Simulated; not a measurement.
**Ideal shear of a crystal plane in BaTiO$_{3}$**

Level of theory: DFT r2SCAN, scalar-relativistic, plane waves, PAW. Cutoff 500 eV, Γ-centred 6×6×2 k-points, Gaussian smearing of 0.05 eV. No spin polarisation. Energies are free energies at this smearing, counted from the undisturbed cell; pressure is positive in compression.

Zero of the scan (relaxed at this level; it needn't be the usual structure):

```
Ba Ti O
1.0
     2.84005   -1.63971   -2.33143
     0.00000    3.27941   -2.33143
     8.52016    4.91912    6.99430
Ba Ti O
3 3 9
Direct
  0.99721 0.99721 0.75153
  0.99721 0.99721 0.08486
  0.99721 0.99721 0.41820
  0.48375 0.48375 0.92268
  0.48375 0.48375 0.25602
  0.48375 0.48375 0.58935
  0.51025 0.01984 0.91385
  0.51025 0.01984 0.24718
  0.51025 0.01984 0.58052
  0.01984 0.51025 0.91385
  0.01984 0.51025 0.24718
  0.01984 0.51025 0.58052
  0.51025 0.51025 0.07732
  0.51025 0.51025 0.41065
  0.51025 0.51025 0.74399
```

The cut lies on the cell's a–b face, a (1 0 1) plane (indices in the standard cell, whose axes needn't be the Cartesian ones shown) of area 16.19 Å², between layers 1.87 Å apart. Vector c is tilted by f times 1·a + 0·b (length 4.024 Å) with the atoms' Cartesian places fixed: one unrelaxed fault a cell. The traction is dγ/du, the slope of γ against the slip u in Å.

| f | γ (mJ/m²) | traction (GPa) |
| --- | --- | --- |
| 0.0000 | 0 | 0.0 |
| 0.1000 | 501 | 25.0 |
| 0.2000 | 1987 | 47.8 |
| 0.3000 | 4187 | 58.5 |
| 0.4000 | 6361 | 44.2 |
| 0.5000 | 7339 | 1.6 |
| 0.6000 | 6498 | -41.0 |
| 0.7000 | 4334 | -60.8 |
| 0.8000 | 2028 | -49.9 |
| 0.9000 | 502 | -25.2 |

Task: Read off the first barrier and the stress needed to climb it, and compare with Frenkel's sinusoid.

Result: The first sampled maximum lies at f = 0.500, a slip of 2.01 Å, with γ ≈ 7339 mJ/m², which stands in for the unstable fault energy γ_us, and the steepest sampled slope before it is 58.5 GPa. A sinusoid γ = γ_us sin²(πu/λ) with its maximum there has λ = 4.02 Å and a largest slope πγ_us/λ = 57.3 GPa (1 mJ/m² per Å = 0.01 GPa). The stand-in is too high: the stress and forces give a traction of 7.4 GPa across the line at this point, so it is no saddle, and slip that bends off the line crosses lower.

Task: Is there a metastable fault on this line?

Result: Apart from points where γ returns to about zero, no local minimum shows among the samples, so at this sampling the line offers no fault for a dislocation to split on; a fault can still lie off the line.

The cut is rigid; relaxing the faces lowers these energies and usually the stresses.

Cost: 10 runs of about 10 core-minutes in all, on Intel Xeon 6975P-C (Granite Rapids) (shared hosts).